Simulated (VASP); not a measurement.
Set up this calculation in VASP 6.6.1, as the native input.

| Item | Value |
| --- | --- |
| Task | band structure |
| Functional | r2SCAN |
| Potentials or basis | VASP PAW PBE potentials, release 64 (Al, O) |
| Cutoff | 520 eV |
| k mesh | 10 × 10 × 10 |
| Occupations | gaussian, width 0.02 eV |
| Spin | no spin polarisation |
| Ladder | gaps |
| Further INCAR settings | ALGO = Normal; EDIFF = 1e-06 |

The structure of Al2O3 lies in POSCAR:

```
Al2O3
1.0
    1.5008432480      0.8665122532      5.7667137800
   -1.5008432480      0.8665122532      5.7667137800
    0.0000000000     -1.7330245065      5.7667137800
Al O
2 3
Direct
    0.3067396100      0.3067396100      0.3067396100
    0.8070612800      0.8070612800      0.8070612800
    0.1934948100      0.1934948100      0.1934948100
    0.4178758700      0.4178758700      0.4178758700
    0.9718274100      0.9718274100      0.9718274100
```

Measurements of this composition are mostly on another form, of space group No. 167.

These files were run (other wordings do the same):

INCAR

```
SYSTEM = Al2O3
PREC = Accurate
ENCUT = 520
EDIFF = 1E-6
ISMEAR = 0
SIGMA = 0.02
LREAL = .FALSE.
LASPH = .TRUE.
NELM = 80
ALGO = Normal
ISIF = 2
LWAVE = .FALSE.
LCHARG = .FALSE.
METAGGA = R2SCAN
LMIXTAU = .TRUE.
KPAR = 2
```

KPOINTS

```
regular mesh
0
G
  10 10 10
  0 0 0
```

KPOINTS_OPT

```
path GLB1,BZGX,QFP1Z,LP
10
line-mode
reciprocal
 0.0000000000  0.0000000000  0.0000000000  G
 0.5000000000  0.0000000000  0.0000000000  L

 0.5000000000  0.0000000000  0.0000000000  L
 0.5000000000  0.1817189146 -0.1817189146  B1

 0.8182810854  0.5000000000  0.1817189146  B
 0.5000000000  0.5000000000  0.5000000000  Z

 0.5000000000  0.5000000000  0.5000000000  Z
 0.0000000000  0.0000000000  0.0000000000  G

 0.0000000000  0.0000000000  0.0000000000  G
 0.3408594573  0.0000000000 -0.3408594573  X

 0.6591405427  0.3408594573  0.0000000000  Q
 0.5000000000  0.5000000000  0.0000000000  F

 0.5000000000  0.5000000000  0.0000000000  F
 0.6591405427  0.6591405427  0.1817189146  P1

 0.6591405427  0.6591405427  0.1817189146  P1
 0.5000000000  0.5000000000  0.5000000000  Z

 0.5000000000  0.0000000000  0.0000000000  L
 0.8182810854  0.3408594573  0.3408594573  P
```

Potentials or basis: VASP PAW PBE potentials, release 64 (Al, O).

Launch:

```bash
$ cat potpaw_PBE.64/Al/POTCAR potpaw_PBE.64/O/POTCAR > POTCAR
$ mpirun -np 2 vasp_std > vasp.out
```

Results of the run:

```yaml
Pressure: 0.4 GPa
Largest_force: 0.024 eV/Å
Band_gap_on_the_k_mesh: 5.10 eV, direct
Band_gap_along_the_path: 5.10 eV, direct
```

Caveat: the PAW data sets were made with another functional, which shifts forces and pressure a little.

Run time: 11 min on 2 MPI ranks on Intel(R) Xeon(R) Platinum 8488C (Sapphire Rapids), with other jobs on the host, peak memory 0.42 GiB a rank.
